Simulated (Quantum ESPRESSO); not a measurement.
The system is TiSi.

```
CELL_PARAMETERS angstrom
1.81618 -2.11762 0.00000
1.81618 2.11762 0.00000
0.00000 0.00000 3.80393
ATOMIC_POSITIONS crystal
Ti 0.50000 0.50000 0.00000
Si 0.00000 0.00000 0.50000
```

The cell comes from a database or a generator and needn't be the stable form of this composition.

| Property | Result |
| --- | --- |
| Program | Quantum ESPRESSO 7.5 |
| Task | single point |
| Functional | PBE |
| Potentials or basis | SSSP 1.3 efficiency PBE |
| Cutoff | 748 eV |
| Density cutoff | 5987 eV |
| k mesh | 10 × 10 × 7 |
| Occupations | fermi-dirac, width 0.05 eV |
| Spin | no spin polarisation |

On this cell: pressure 0.1 GPa; largest force under 0.003 eV/Å; band gap on the k mesh none (metal or under the smearing width).

The same run follows on a disturbed copy (atoms moved at random, drawn with an rms of 0.05 Å):

```
CELL_PARAMETERS angstrom
1.81618 -2.11762 0.00000
1.81618 2.11762 0.00000
0.00000 0.00000 3.80393
ATOMIC_POSITIONS crystal
Ti 0.49956 0.50879 0.99349
Si 0.00715 0.00415 0.48948
```

Task: What does the disturbed cell give?

Result: The energy (extrapolated to zero smearing) moves by +0.7 meV/atom; pressure 0.1 GPa; largest force 0.136 eV/Å; band gap on the k mesh none (metal or under the smearing width).

Forces in eV/Å, atoms in the order of the input:
```
Ti   0.033 -0.026 -0.129
Si  -0.033  0.026  0.129
```

Stress tensor (GPa, compression positive):
```
-0.29  0.00 -0.01
 0.00 -0.06  0.03
-0.01  0.03  0.60
```

Run times: of two timed runs behind this (PBE single point; inputs of 2 atoms), the shorter took 32 s of wall time and the longer 92 s, on one thread of Arm Neoverse V1. Launch command: `OMP_NUM_THREADS=1 pw.x -in pw.in > pw.out`. The hosts were shared with other jobs, which can slow a run.
